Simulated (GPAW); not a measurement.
The system is Sn2Pt.

```
Pt Sn
1.0
     0.00000    3.21250    3.21250
     3.21250    0.00000    3.21250
     3.21250    3.21250    0.00000
Pt Sn
1 2
Direct
  0.00000 0.00000 0.00000
  0.75000 0.75000 0.75000
  0.25000 0.25000 0.25000
```

Base run:

```yaml
Program: GPAW 26.7.0
Functional: LDA
Potentials_or_basis: the program's PAW data sets (release 1.2.1) made for this functional
Cutoff: 600 eV
Basis: pw
k_mesh: 7 × 7 × 7
Occupations: fermi-dirac, width 0.05 eV
Spin: no spin polarisation
```

Its results: band gap on the k mesh none (metal or under the smearing width); pressure -1.4 GPa.

Problem. After a change of settings the same cell gave: band gap on the k mesh none (metal or under the smearing width); pressure 8.5 GPa. Which change was it?
A. functional from LDA to RPBE
B. functional from LDA to r2SCAN; potentials or basis from the program's PAW data sets (release 1.2.1) made for this functional to GPAW PAW data sets (gpaw-data 1.2.1)
C. functional from LDA to SCAN; potentials or basis from the program's PAW data sets (release 1.2.1) made for this functional to GPAW PAW data sets (gpaw-data 1.2.1)

Solution. A.

RPBE binds less tightly than LDA, so the same cell stands under more pressure.

Runs at the PBE level aren't shown here.

Timing: 8 timed runs behind this (inputs of 3 atoms) took 19 to 70 s of wall time each (median 20 s), on one thread of AMD EPYC 9R45 (Zen 5). Among them: LDA single point, 20 s; RPBE single point, 20 s; r2SCAN single point, 65 s; SCAN single point, 70 s. Each time covers all that its run computed. The hosts were shared with other jobs.
